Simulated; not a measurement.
## AlHO2 — quadrupolar parameters

The cell is a computed structure from the Materials Project (it need not be an observed phase), atoms as given.

```xyz
16
Lattice="12.3929 0.0000 0.0000 0.0000 2.8885 0.0000 0.0000 0.0000 3.7180" Properties=species:S:1:pos:R:3 pbc="T T T"
Al    7.0407    0.7221    2.7928
Al    0.8442    0.7221    2.7843
Al    5.3522    2.1664    0.9253
Al   11.5486    2.1664    0.9337
H     2.7914    2.1664    2.1413
H     8.9878    2.1664    3.4358
H     9.6015    0.7221    1.5767
H     3.4050    0.7221    0.2823
O    11.9062    2.1664    2.7931
O     5.7098    2.1664    2.7840
O     0.4866    0.7221    0.9250
O     6.6831    0.7221    0.9340
O     2.0888    2.1664    2.8217
O     8.2852    2.1664    2.7554
O    10.3041    0.7221    0.8963
O     4.1076    0.7221    0.9627
```

Atom numbers follow the list; atoms alike are taken as one site, whose name carries the number of the first.

Method: Kohn–Sham DFT, r2SCAN, plane waves and PAW, scalar-relativistic, 500 eV cutoff, Γ-centred 2×8×7 k-points, Fermi–Dirac smearing 0.02 eV.

V_zz is the principal component of the electric field gradient with the largest magnitude, η = (V_xx − V_yy)/V_zz and C_Q = eQV_zz/h. Directions are in the Cartesian axes of the cell vectors above, for the atom listed; none is given where the gradient is under 0.02 or η is above 0.95.

```
site  first atom                        first shell  V_zz (10²¹ V/m²)     η  direction of V_zz (x, y, z)
  Al           1                 6 O at 1.89–1.96 Å              0.62  0.87              1.00 0.00 -0.05
   H           5  1 O at 0.98 Å; also 2 O at 2.28 Å              3.84  0.03              0.72 0.00 -0.69
  O9           9                4 Al at 1.89–1.96 Å              2.13  0.09               0.00 0.00 1.00
 O13          13      1 H at 0.98 Å, 2 Al at 1.91 Å             11.74  0.53              0.78 0.00 -0.62
```

At H V_zz points along its bond to O (within 1°). At O13 V_zz points along its shortest bond, to H (within 6°).

At this cell the r2SCAN pressure is -6 GPa, so with r2SCAN the cell would shrink if it were relaxed. The entry's cell may itself be off. The largest force is 0.6 eV/Å, so the atoms aren't at the calculated equilibrium and relaxing them would move these values. With these PAW files V_zz is typically within 2 to 3 % of all-electron values, but misses above 10 % occur on Al.

Time and hardware: the run behind this (16 atoms in its input) took 42 s of wall time on one thread of Arm Neoverse V2. Command: `dft run input.yaml --threads 1 --pin off --max-ram 2560MiB --backend cpu --events-out ev --progress --plain --runs-dir out`. The host was shared, so the time is rough. The program was a development build.
